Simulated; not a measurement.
Write the native input for the program that does the following.

- Task: band structure
- Functional: PBEsol
- Potentials or basis: all-electron LAPW, scalar-relativistic
- Cutoff: 295 eV (chosen from the basis error)
- Basis error allowed: 0.002 eV/atom
- k mesh: 10 × 10 × 9
- Occupations: fermi-dirac, width 0.05 eV
- Spin: collinear spin, ferromagnetic start
- Starting moments: [3.0, 0.0, 0.0] μB

Crystal: CrB2.

```
Cr B
1.0
     2.97000    0.00000    0.00000
    -1.48500    2.57210    0.00000
     0.00000    0.00000    3.07000
Cr B
1 2
Direct
  0.00000 0.00000 0.00000
  0.66667 0.33333 0.50000
  0.33333 0.66667 0.50000
```

The input as run:

input.yaml

```yaml
crystal:
  lattice:
    - [2.97, 0.0, 0.0]
    - [-1.485, 2.5720954492, 0.0]
    - [0.0, 0.0, 3.07]
  atoms:
    - { symbol: Cr, position: [0.0, 0.0, 0.0], spin: 3.0 }
    - { symbol: B, position: [0.6666666667, 0.3333333333, 0.5] }
    - { symbol: B, position: [0.3333333333, 0.6666666667, 0.5] }
kpoints:
  mp_grid: { grid: [10, 10, 9] }
  band_path:
    path:
      - [0.0, 0.0, 0.0]
      - [0.5, 0.0, 0.0]
      - [0.3333333333, 0.3333333333, 0.0]
      - [0.0, 0.0, 0.0]
      - [0.0, 0.0, 0.5]
      - [0.5, 0.0, 0.5]
      - [0.3333333333, 0.3333333333, 0.5]
      - [0.0, 0.0, 0.5]
    npoints: 6
scf:
  occupations: { method: fermi_dirac, width: 0.05 }
hamiltonian:
  xc: pbesol
  pseudopotentials: { kind: all_electron, lapw: { basis_error: 0.002 } }
magnetization:
  spin_polarized: true
output:
  forces: true
  stress: true
  eigenvalues: true
```

Potentials or basis: all-electron LAPW, scalar-relativistic.

Run with:

```bash
$ dft run input.yaml --threads 4 --pin off --max-ram 12288MiB --backend cpu --events-out ev --progress --plain --runs-dir out
```

It gave:

```yaml
Pressure: -11.4 GPa
Band_gap_along_the_path: none (metal or under the smearing width)
Net_moment: 1.15 μB per cell
Absolute_moment: 1.22 μB per cell
Site_moments: Cr +1.15; B -0.01 μB
```

Caveat: a cell with one magnetic atom can't hold antiferromagnetic order, which such compounds often take.

Run time: 9.5 s on 4 threads of AMD EPYC 7R43 64-Core Processor (Zen 3), on a shared host, peak memory 0.46 GiB.
